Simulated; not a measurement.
**Ag$_{3}$Sb: frozen-core PAW against all-electron methods**

```
Ag Sb
1.0
     3.25936    0.00000    0.00000
     0.00000    4.81374    0.00000
     0.00000    0.00000    5.16770
Ag Sb
3 1
Direct
  0.50000 0.50000 0.83089
  0.00000 0.50000 0.34909
  0.50000 0.00000 0.49730
  0.00000 0.00000 0.00272
```

Atoms are numbered in the order listed.

The conventional cell has a = 3.259 Å, b = 4.814 Å, c = 5.168 Å, α = 90.00°, β = 90.00°, γ = 90.00°. Around Ag (atom 1) lie 8 Ag at 2.96 to 3.26 Å and 4 Sb at 3.04 Å. Ag (atom 2) has 10 Ag at 2.98 to 3.26 Å and 2 Sb at 3.00 Å as nearest neighbours. Ag (atom 3) is surrounded by 8 Ag at 2.96 to 3.26 Å and 4 Sb at 3.03 to 3.08 Å. Around Sb (atom 4) lie 10 Ag at 3.00 to 3.08 Å and 2 Sb at 3.26 Å.

The cell is the one relaxed in the Materials Project (mp-2273), not relaxed further here; entries there can be hypothetical.

Spin–orbit coupling is left out, though it moves levels of the heavy atoms by tenths of an eV or more.

Levels of theory: DFT, LDA, PAW with the program's default frozen-core files, scalar-relativistic; DFT, LDA, all-electron PAW with datasets made for the crystal, scalar-relativistic; DFT, LDA, all-electron LAPW, scalar-relativistic.

For PAW: a Γ-centred 13×9×8 k mesh, Fermi–Dirac smearing of 0.03 eV, cutoff 420 eV, no spin polarisation; the PAW files were made with PBE, and the program remakes their frozen cores for this functional. The crystal-made all-electron datasets (AE datasets) take a cutoff of 260 eV at this cell. LAPW targets a basis error of 1 meV/atom. The runs share mesh, smearing and spin set-up. Plane-wave (PAW) pressures include the program's estimate of the Pulay term.

Stress and pressure are positive in compression.

Levels count from the Fermi level.

```
                      quantity     PAW  AE datasets    LAPW
                pressure (GPa)   -8.83        -8.82   -8.83
               stress xx (GPa)   -7.81        -7.80   -7.80
               stress yy (GPa)   -9.48        -9.47   -9.47
               stress zz (GPa)   -9.22        -9.21   -9.21
        force on Ag1, z (eV/Å)  -0.139       -0.140  -0.140
        force on Ag2, z (eV/Å)   0.099        0.099   0.099
        force on Ag3, z (eV/Å)   0.020        0.020   0.020
        force on Sb4, z (eV/Å)   0.021        0.021   0.021
highest filled level at Γ (eV)  -1.839       -1.838  -1.838
  lowest empty level at Γ (eV)   0.566        0.566   0.566
highest filled level at S (eV)  -1.062       -1.064  -1.064
  lowest empty level at S (eV)   1.274        1.274   1.274
highest filled level at R (eV)  -0.006       -0.010  -0.010
  lowest empty level at R (eV)   1.248        1.248   1.248
```

PAW's pressure differs from the LAPW value by about 0.01 GPa or less. Datasets made for the crystal and LAPW share parts of one code, so their agreement isn't an independent check.

Cost: 3 timed runs behind this (inputs of 4 atoms) took 2.1 to 7.5 min of wall time each, on one thread of Arm Neoverse V1. Launch command: `dft run input.yaml --threads 1 --pin off --max-ram 4096MiB --backend cpu --events-out ev --progress --plain --runs-dir out`. The hosts were shared, so the times are rough. The program was a development build.
